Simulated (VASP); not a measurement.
# C in VASP: a series of runs, part 2 of 2

VASP 6.6.1.

## Step 3: Single point, r2SCAN

The input, INCAR:

```
SYSTEM = C
PREC     = Accurate       ! precision mode
ENCUT    = 500            ! plane-wave cutoff, eV
EDIFF    = 1E-7           ! SCF threshold, eV
ISMEAR   = 0              ! smearing method
SIGMA    = 0.05           ! smearing width, eV
LREAL    = Auto         
LASPH    = .TRUE.         ! aspherical terms in the spheres
NELM     = 100            ! most SCF steps
ALGO     = Normal         ! electronic algorithm
ISIF     = 2              ! what is computed and relaxed
LWAVE    = .FALSE.        ! write WAVECAR
LCHARG   = .FALSE.        ! write CHGCAR
METAGGA  = R2SCAN         ! meta-GGA
LMIXTAU  = .TRUE.       
ADDGRID  = .FALSE.
```

The input, KPOINTS:

```
regular mesh
0
G
  15 15 4
  0 0 0
```

The input, POSCAR:

```
C
1.0
    2.4561701622      0.0000000000      0.0000000000
   -1.2280850811      2.1271057565      0.0000000000
    0.0000000000      0.0000000000      8.5238033600
C
2
Direct
    0.6666666667      0.3333333333      0.0000000000
    0.3333333333      0.6666666667      0.0000000000
```

Potentials or basis: VASP PAW PBE potentials, release 64 (C).

The run is started by

```bash
$ cat potpaw_PBE.64/C/POTCAR > POTCAR
$ mpirun -np 1 vasp_std > vasp.out
```

OUTCAR:

```text
SYSTEM = C
   PREC = Accurate
   ENCUT = 500
   EDIFF = 1E-7
   ISMEAR = 0
   LREAL = Auto
   LASPH = .TRUE.
   NELM = 100
   ISIF = 2
   METAGGA = R2SCAN

 Found     81 irreducible k-points:

 Following reciprocal coordinates:
            Coordinates               Weight
  0.000000  0.000000  0.000000      1.000000
  0.066667  0.000000  0.000000      6.000000
  0.133333  0.000000  0.000000      6.000000
  0.200000 -0.000000  0.000000      6.000000
  0.266667  0.000000  0.000000      6.000000
  0.333333  0.000000  0.000000      6.000000
   k-points           NKPTS =     81   k-points in BZ     NKDIM =     81   number of bands    NBANDS=      8
   number of dos      NEDOS =    301   number of ions     NIONS =      2
   total plane-waves  NPLWV =  20736
   dimension x,y,z NGX =    18 NGY =   18 NGZ =   64
   dimension x,y,z NGXF=    36 NGYF=   36 NGZF=  128
   ions per type =               2
   NGX,Y,Z   is equivalent  to a cutoff of  12.18, 12.18, 12.48 a.u.
   NGXF,Y,Z  is equivalent  to a cutoff of  24.37, 24.37, 24.96 a.u.
 SYSTEM =  C
   PREC   = accura    normal or accurate (medium, high low for compatibility)
   ISTART =      0    job   : 0-new  1-cont  2-samecut
   ICHARG =      2    charge: 1-file 2-atom 10-const
   ISPIN  =      1    spin polarized calculation?
   LNONCOLLINEAR =      F non collinear calculations
   LSORBIT =      F    spin-orbit coupling
   LASPH  =      T    aspherical Exc in radial PAW
   ENCUT  =  500.0 eV  36.75 Ry    6.06 a.u.   4.48  4.48 15.54*2*pi/ulx,y,z
   NELM   =    100;   NELMIN=  2; NELMDL= -5     # of ELM steps
   EDIFF  = 0.1E-06   stopping-criterion for ELM
   LREAL  =      T    real-space projection
   EDIFFG = 0.1E-05   stopping-criterion for IOM
   NSW    =      0    number of steps for IOM
   IBRION =     -1    ionic relax: 0-MD 1-quasi-New 2-CG
   NFREE  =      0    steps in history (QN), initial steepest desc. (CG)
   ISIF   =      2    stress and relaxation
   ISYM   =      2    0-nonsym 1-usesym 2-fastsym
   POTIM  = 0.5000    time-step for ionic-motion
   TEBEG  =    0.0;   TEEND  =   0.0 temperature during run
   PSTRESS=    0.0 pullay stress
   NELECT =       8.0000    total number of electrons
   NUPDOWN=      -1.0000    fix difference up-down
   EMIN   =  10.00;   EMAX   =-10.00  energy-range for DOS
   EFERMI =   0.00;   METHOD = LEGACY
   ISMEAR =     0;   SIGMA  =   0.05  broadening in eV -4-tet -1-fermi 0-gaus
   EFERMI_NEDOS =   21; number of points for ismear=-14 and -15
   IALGO  =     38    algorithm
   IMIX   =      4    mixing-type and parameters
     AMIX     =   0.40;   BMIX     =  1.00
     AMIX_MAG =   1.60;   BMIX_MAG =  1.00
  volume/ion in A,a.u.               =      22.27       150.26
  Fermi-wavevector in a.u.,A,eV,Ry     =   0.923729  1.745594 11.609511  0.853275
  Thomas-Fermi vector in A             =   2.049397
   LORBIT       =      0    0 simple, 1 ext, 2 COOP (PROOUT), +10 PAW based schemes
   METAGGA = R2SCAN    functional components
   LHFCALC =     F    Hartree Fock is set to
   AEXX    =    0.0000 exact exchange contribution
   IVDW    =     0    specifies the selected vdW correction
   LEPSILON=     F    determine dielectric tensor
   LRPA    =     F    only Hartree local field effects (RPA)
 non-spin polarized calculation
 Gauss-broadening in eV      SIGMA  =   0.05
  energy-cutoff  :      500.00
  volume of cell :       44.53
 maximum number of plane-waves:      1157
 NGX is ok and might be reduce to    18
   NGX =  9   NGY =  9   NGZ = 31

 number of electron       7.9999997 magnetization

 Free energy of the ion-electron system (eV)
  ---------------------------------------------------
  ext. energy  EPLUGINS =         0.00000000
  ---------------------------------------------------
  free energy    TOTEN  =       -19.83890545 eV

  energy without entropy =      -19.83840394  energy(sigma->0) =      -19.83865470

 E-fermi :  -0.7182     XC(G=0):  -5.0623

 val. band max:       -0.7181788326   @ k =   0.3333   0.3333   0.2500
 cond. band min:      -0.7181645355   @ k =   0.3333   0.3333   0.5000
 fundamental gap:      0.0000142971
 Fermi energy:        -0.7181688958

 k-point     1 :       0.0000    0.0000    0.0000
  band No.  band energies     occupation
      1     -21.5859      2.00000
      2      -8.8635      2.00000
      3      -3.9543      2.00000
      4      -3.9543      2.00000
      5       2.6609      0.00000
      6       5.1045      0.00000
      7       6.5981      0.00000
      8       7.9900      0.00000

 k-point     2 :       0.0667    0.0000    0.0000
  band No.  band energies     occupation
      1     -21.4743      2.00000
      2      -8.7301      2.00000
      3      -4.4139      2.00000
      4      -4.1932      2.00000
      5       2.8066      0.00000
      6       5.2470      0.00000
      7       6.7355      0.00000
      8       8.0604      0.00000

 k-point     3 :       0.1333    0.0000    0.0000
  band No.  band energies     occupation
      1     -21.1398      2.00000
      2      -8.3317      2.00000
      3      -5.6309      2.00000
      4      -4.7976      2.00000
      5       3.2437      0.00000
      6       5.6730      0.00000
      7       7.1442      0.00000
      8       8.1208      0.00000

 k-point     4 :       0.2000   -0.0000    0.0000
  band No.  band energies     occupation
      1     -20.5851      2.00000
      2      -7.6759      2.00000
      3      -7.2930      2.00000
      4      -5.5513      2.00000
      5       3.9721      0.00000
      6       6.3727      0.00000
      7       7.7065      0.00000
      8       8.1327      0.00000

 k-point     5 :       0.2667    0.0000    0.0000
  band No.  band energies     occupation
      1     -19.8149      2.00000
      2      -9.1465      2.00000
      3      -6.7783      2.00000
      4      -6.2832      2.00000
      5       4.9901      0.00000
      6       6.5631      0.00000
      7       7.4590      0.00000
      8       7.6422      0.00000

 k-point     6 :       0.3333    0.0000    0.0000
  band No.  band energies     occupation
      1     -18.8377      2.00000
      2     -11.0296      2.00000
      3      -6.8912      2.00000
      4      -5.6738      2.00000
      5       4.5851      0.00000
      6       6.2906      0.00000
      7       7.3960      0.00000
      8       8.6681      0.00000

 [... further k-points ...]

------------------------ aborting loop because EDIFF is reached ----------------------------------------

  FORCE on cell =-STRESS in cart. coord.  units (eV):
  Direction    XX          YY          ZZ          XY          YZ          ZX
  --------------------------------------------------------------------------------------
  -------------------------------------------------------------------------------------
  Total        0.1079049      0.1079049      0.0204587      0.0000000      0.0000000      0.0000000
  in kB        3.8821347      3.8821347      0.7360498      0.0000000      0.0000000      0.0000000
  external PRESSURE =       2.8334397 kB  Pullay stress =       0.0000000 kB

 VOLUME and BASIS-vectors are now :
 -----------------------------------------------------------------------------
  energy-cutoff  :      500.00
  volume of cell :       44.53
      direct lattice vectors                 reciprocal lattice vectors
     2.456170162  0.000000000  0.000000000     0.407137916  0.235061185  0.000000000
    -1.228085081  2.127105756  0.000000000     0.000000000  0.470122370  0.000000000
     0.000000000  0.000000000  8.523803360     0.000000000  0.000000000  0.117318521

 POSITION                                       TOTAL-FORCE (eV/Angst)
 -----------------------------------------------------------------------------------
      1.22809      0.70904      0.00000         0.000000      0.000000      0.000000
     -0.00000      1.41807      0.00000        -0.000000      0.000000      0.000000
 -----------------------------------------------------------------------------------
    total drift:                                0.000000     -0.000000     -0.000000

  FREE ENERGIE OF THE ION-ELECTRON SYSTEM (eV)
  ---------------------------------------------------
  free  energy   TOTEN  =       -19.8389054462 eV

  energy  without entropy=      -19.8384039444  energy(sigma->0) =      -19.83865470
```

It took 79 s on 1 thread of Intel Xeon 6975P-C (Granite Rapids), shared host; peak memory 0.16 GiB.

These settings aren't checked as converged: the numbers below hold their error.

Results:

| Item | Value |
| --- | --- |
| Free energy | -19.8389 eV |
| Band gap on the k mesh | none (metal or under the smearing width) |

Caveat: the PAW data sets were made with another functional, which shifts forces and pressure a little.

## Step 4: Single point, r2SCAN

INCAR: that of step 3 with these lines changed.

```diff
@@ -3,6 +3,6 @@
 ENCUT    = 500            ! plane-wave cutoff, eV
-EDIFF    = 1E-7           ! SCF threshold, eV
+EDIFF    = 1E-5           ! SCF threshold, eV
 ISMEAR   = 0              ! smearing method
 SIGMA    = 0.05           ! smearing width, eV
-LREAL    = Auto         
+LREAL    = .FALSE.        ! projectors in reciprocal space
 LASPH    = .TRUE.         ! aspherical terms in the spheres
```

KPOINTS is that of step 3.

POSCAR is that of step 3.

The run is started by

```bash
$ cat potpaw_PBE.64/C/POTCAR > POTCAR
$ mpirun -np 1 vasp_std > vasp.out
```

It took 59 s on 1 thread of Intel Xeon 6975P-C (Granite Rapids), shared host; peak memory 0.16 GiB.

The run converged, but some of its settings lie outside the range that counts as converged, so its numbers aren't taken as properties of the slab.

Results:

```yaml
Free_energy: -19.8396 eV
Band_gap_on_the_k_mesh: none (metal or under the smearing width)
```

Caveat: the PAW data sets were made with another functional, which shifts forces and pressure a little.

## Step 5: Single point, r2SCAN

INCAR: that of step 4 with these lines changed.

```diff
@@ -2,4 +2,4 @@
 PREC     = Accurate       ! precision mode
-ENCUT    = 500            ! plane-wave cutoff, eV
-EDIFF    = 1E-5           ! SCF threshold, eV
+ENCUT    = 400            ! plane-wave cutoff, eV
+EDIFF    = 1E-7           ! SCF threshold, eV
 ISMEAR   = 0              ! smearing method
```

The input, KPOINTS:

```
regular mesh
0
G
  18 18 5
  0 0 0
```

POSCAR is that of step 4.

The run is started by

```bash
$ cat potpaw_PBE.64/C/POTCAR > POTCAR
$ mpirun -np 1 vasp_std > vasp.out
```

Wall time 56 s (1 thread of Intel Xeon 6975P-C (Granite Rapids), shared host); peak memory 0.15 GiB.

The run converged, but some of its settings lie outside the range that counts as converged, so its numbers aren't taken as properties of the slab.

Results:

```yaml
Free_energy: -19.8627 eV
Band_gap_on_the_k_mesh: none (metal or under the smearing width)
```

Caveat: the cutoff is under 1.25 times the usual one of these potentials, so pressure, stress and relaxed cells hold a basis-set (Pulay) error; the PAW data sets were made with another functional, which shifts forces and pressure a little.

## Step 6: The reference run

An earlier run on the cell as given: functional PBE; potentials or basis VASP PAW PBE potentials, release 64 (C); cutoff 520 eV; k mesh 12 × 12 × 3; occupations fermi-dirac, width 0.05 eV; no spin polarisation.

* Band gap on the k mesh: none (metal or under the smearing width)
